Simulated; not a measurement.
# What is wrong with this input? (InGaP₂)

The input below was meant for crystalline InGaP₂, with r2SCAN, plane waves and PAW.

```yaml
crystal:
  lattice:
    - [2.0273717651, 1.1705036343, 6.6343427726]
    - [-2.0273717651, 1.1705036343, 6.6343427726]
    - [0.0, -2.3410072687, 6.6343427726]
  atoms:
    - { symbol: In, position: [0.500247, 0.500247, 0.500247] }
    - { symbol: Ga, position: [0.000219, 0.000219, 0.000219] }
    - { symbol: P, position: [0.119575, 0.119575, 0.119575] }
    - { symbol: P, position: [0.629958, 0.629958, 0.629958] }
basis:
  ecutwfc: 500
kpoints:
  mp_grid: { grid: [12, 12, 12] }
hamiltonian:
  xc: r2scan
  hubbard: { sites: [{ species: Fe, l: d, u_eff: 4.0 }] }
scf:
  occupations: { method: gaussian, width: 0.02 }
output:
  forces: true
  stress: true
  eigenvalues: true
```

Command:

```bash
dft run input.yaml --threads 1 --pin off --max-ram 2560MiB --backend cpu --events-out ev --progress --plain --runs-dir out
```

The program printed:

```text
Error: inconsistent input (hamiltonian.hubbard.sites[].species, crystal.atoms): hamiltonian.hubbard: Fe is not a species of this cell
```

Task: What is the cause?
A. A functional's name that the program doesn't know
B. Starting moments far too small
C. A Hubbard U on a species that isn't in the cell
D. Lattice vectors in bohr read as angstrom
E. Spin-orbit coupling without non-collinear spin

Result: C. The entry names no atom of the cell. The cure is the entry removed.

Fix:

```diff
 hamiltonian:
-  hubbard: { sites: [{ species: Fe, l: d, u_eff: 4.0 }] }
```

The mended run converges, with a pressure of -1.94 GPa, a largest force of 0.049 eV/Å, a gap on the mesh of 0.95 eV.

The mended run took 91 s on 1 thread of Oxide Virtual Turin-like Processor (Zen 5), on a shared host, peak memory 0.84 GiB.